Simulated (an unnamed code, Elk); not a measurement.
# Deep levels in CaSi$_{2}$

```
CELL_PARAMETERS angstrom
3.85000 0.00000 0.00000
-1.92500 3.33420 0.00000
0.00000 0.00000 5.20000
ATOMIC_POSITIONS crystal
Ca 0.00000 0.00000 0.00000
Si 0.33333 0.66667 0.40000
Si 0.66667 0.33333 0.60000
```

Atoms are numbered in the order listed.

Conventional cell: a = 3.850 Å, b = 3.850 Å, c = 5.200 Å, α = 90.00°, β = 90.00°, γ = 120.00°. Ca (atom 1) is surrounded by 6 Si at 3.04 Å. Around Si (atom 2) lie 3 Si at 2.45 Å.

The cell is COD entry 1536814, as deposited and not checked against the literature; nothing was relaxed.

The calculation used DFT, PBE, all-electron APW+lo, Dirac cores, scalar-relativistic bands (Elk 11.2.3 with local patches).

The runs use a Γ-centred 10×10×7 k mesh, Fermi–Dirac smearing of 0.0816 eV, R·Kmax = 8 on the mean sphere radius, lmax = 10, no spin polarisation; local orbitals for empty d or f shells were added to the species files; the unnamed code's LAPW agrees with Elk's plain run of this crystal in finding no gap (where the two part, Elk's levels and gaps are left out).

Levels are Kohn–Sham eigenvalues in eV below the Fermi level. Cores are solved by the Dirac equation on point nuclei, without Breit or QED terms; the bands are scalar-relativistic. These are initial-state values: measured binding energies are usually larger (except deep s levels of the heaviest atoms), while splittings and shifts carry over better.

Ca1 (sphere radius 2.32 bohr, 18.09 e inside): 1s 3943.4, 2s 408.64, 2p1/2 331.49, 2p3/2 327.80
Si2 (sphere radius 2.13 bohr, 12.03 e inside): 1s 1780.55, 2s 134.41, 2p1/2 90.88, 2p3/2 90.23

**Question.** What are the spin–orbit splittings of the core shells of Si2?

**Answer.** 2p 0.65 eV.

Wall times with 3 atoms in the input: unnamed code, 20 s on one thread of AMD EPYC 9R14 (Zen 4). The hosts were shared, so the times are rough. The unnamed code was a development build.
